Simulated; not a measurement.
**LiO under changes of volume**

One of the cells (7.608 Å³/atom); the others are scaled copies at fixed shape and fractional positions:

```
O Li
1.0
     2.67161    0.00000    0.00000
     0.00000    2.67161    0.00000
     0.00000    0.00000    2.13188
O Li
1 1
Direct
  0.50000 0.50000 0.50000
  0.00000 0.00000 0.00000
```

The cell comes from a database or a generator and needn't be the stable form of this composition.

- Program: an electronic-structure code
- Functional: LDA
- Potentials or basis: all-electron LAPW, scalar-relativistic
- Cutoff: 300 eV (chosen from the basis error)
- Basis error allowed: 0.001 eV/atom
- k mesh: 10 × 10 × 12
- Occupations: fermi-dirac, width 0.05 eV
- Spin: no spin polarisation

```csv
volume (Å³/atom),energy over the lowest point (meV/atom),pressure (GPa)
7.152,0.00,-5.7
7.304,6.41,-7.6
7.456,14.56,-9.3
7.608,24.26,-10.9
7.760,35.33,-12.2
7.912,?,?
8.065,60.96,-14.5
```

Problem. What does the run at 7.912 Å³/atom give?

Solution. Energy over the lowest point 47.61 meV/atom; pressure -13.4 GPa.

Worked out: A Birch-Murnaghan fit of order 3 (a polynomial in V^(-2/3)) to the other rows has no minimum within the range. It gives 47.58 meV/atom at 7.912 Å³/atom, against the run's 47.61, and -dE/dV = -13.5 GPa, against -13.4.

Energies are extrapolated to zero smearing.

Caveats: an odd number of electrons without spin polarisation forces a metal; a magnetic or distorted state may lie lower.

The runs don't all hold the same shells in valence.

Timing: 7 timed runs behind this (LDA single point; inputs of 2 atoms) needed 41 to 62 s of wall time each (median 54 s), on one thread of Intel Xeon at 2.5 GHz (Skylake/Cascade Lake). Launch command: `dft run input.yaml --threads 1 --pin off --max-ram 3072MiB --backend cpu --events-out ev --progress --plain --runs-dir out`. The hosts were shared with other jobs. The program was a development build.
